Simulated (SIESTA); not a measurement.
# MnRh: equation of state with PBEsol

The system is MnRh.

```
CELL_PARAMETERS angstrom
3.04400 0.00000 0.00000
0.00000 3.04400 0.00000
0.00000 0.00000 3.04400
ATOMIC_POSITIONS crystal
Rh 0.50000 0.50000 0.50000
Mn 0.00000 0.00000 0.00000
```

* Program: SIESTA 5.4.2
* Task: equation of state
* Functional: PBEsol
* Potentials or basis: PseudoDojo 0.4 standard (PBEsol files)
* Basis: DZP (energy shift 0.003 Ry; two zetas on semicore shells)
* Grid cutoff: 800 Ry
* Energy shift: 0.003 Ry
* k mesh: 7 × 7 × 7
* Occupations: fermi-dirac, width 0.05 eV
* Spin: collinear spin, ferromagnetic start
* Starting moments: [0.6, 4.0] μB

```
Equilibrium volume                      : 13.42 Å³/atom
Bulk modulus                            : 212 GPa
Pressure derivative of the bulk modulus : 4.8 (rough: it moves with the points fitted)
```

Energy against volume, from the lowest point:
| volume (Å³/atom) | energy (meV/atom) |
| --- | --- |
| 13.257 | 0.63 |
| 13.539 | 0.00 |
| 13.821 | 6.57 |
| 14.103 | 19.68 |
| 14.385 | 38.90 |
| 14.667 | 63.55 |
| 14.949 | 92.16 |

All runs of the series together: 18 min on 1 thread of Intel(R) Xeon(R) Platinum 8259CL CPU @ 2.50GHz (Skylake/Cascade Lake) (shared host).

Caveat: short orbitals over semicore shells can move pressures by several GPa; the basis of atomic orbitals isn't converged, which shifts pressures, moduli and gaps.
